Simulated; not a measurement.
**How stiff is this cell of WO3?**

Cell: a COD entry, its atoms then relaxed with PBE in this cell.

```
W O
1.0
     5.28850    0.00000    0.00000
     0.00000    5.28850    0.00000
     0.00000    0.00000    7.86260
W O
4 12
Direct
  0.50000 0.00000 0.28185
  0.00000 0.50000 0.21815
  0.00000 0.50000 0.71815
  0.50000 0.00000 0.78185
  0.21166 0.78834 0.25000
  0.71166 0.71166 0.25000
  0.78834 0.21166 0.25000
  0.28834 0.28834 0.25000
  0.28834 0.71166 0.75000
  0.78834 0.78834 0.75000
  0.71166 0.28834 0.75000
  0.21166 0.21166 0.75000
  0.50000 0.00000 0.00559
  0.00000 0.50000 0.49441
  0.00000 0.50000 0.99441
  0.50000 0.00000 0.50559
```

Atoms are numbered from 1 in the order listed; like atoms form one site, named after its first atom.

The numbers come from a DFT calculation (PBE, plane waves and PAW, scalar-relativistic, 420 eV cutoff, Γ-centred 5×5×3 k-points, Fermi–Dirac smearing 0.02 eV).

The cell is stretched along z (the third Cartesian axis of the run's cell), x and y held, and the ions relax again each time. Tension counts as positive.

| strain along z (%) | stress along z (GPa) | stress along x (GPa) | gap on the k-mesh (eV) |
| --- | --- | --- | --- |
| -3 | -12.4 | -2.3 | 1.02 |
| -2 | ? | ? | ? |
| -1 | -6.0 | -1.7 | 1.04 |
| 0 | -3.7 | -1.3 | 1.07 |
| +1 | -1.8 | -0.8 | 1.06 |
| +2 | -0.3 | -0.3 | 1.03 |
| +3 | 0.9 | 0.2 | 1.00 |

Task: Estimate the row at -2 % from the others.

Result: stress along z (GPa): -9.0; stress along x (GPa): -2.2; gap on the k-mesh (eV): 1.03. Worked: parabolas through the other 6 rows give -9.0 and -2.0 GPa at -2 %. Their slopes at zero strain are 219 GPa (the stiffness along z) and 42 GPa (the coupling of z to x). They hold at this cell, where the calculated pressure is 2.1 GPa. The gap doesn't change in one direction over the range: it is largest at 0 % (1.07 eV) and smallest at +3 % (1.00 eV), so no single slope describes it.

PBE gaps are too small, by a third to a half in many semiconductors; their changes with strain are better.

All values belong to this cell and structure model.

Time and hardware: 7 timed runs behind this (inputs of 16 atoms) needed 18 to 32 s of wall time each (median 22 s), on 4 threads of Intel Xeon Platinum 8259CL (Skylake/Cascade Lake). Launch command: `dft run input.yaml --threads 4 --pin off --max-ram 8192MiB --backend cpu --events-out ev --progress --plain --runs-dir out`. The hosts were shared with other jobs. The program was a development build.
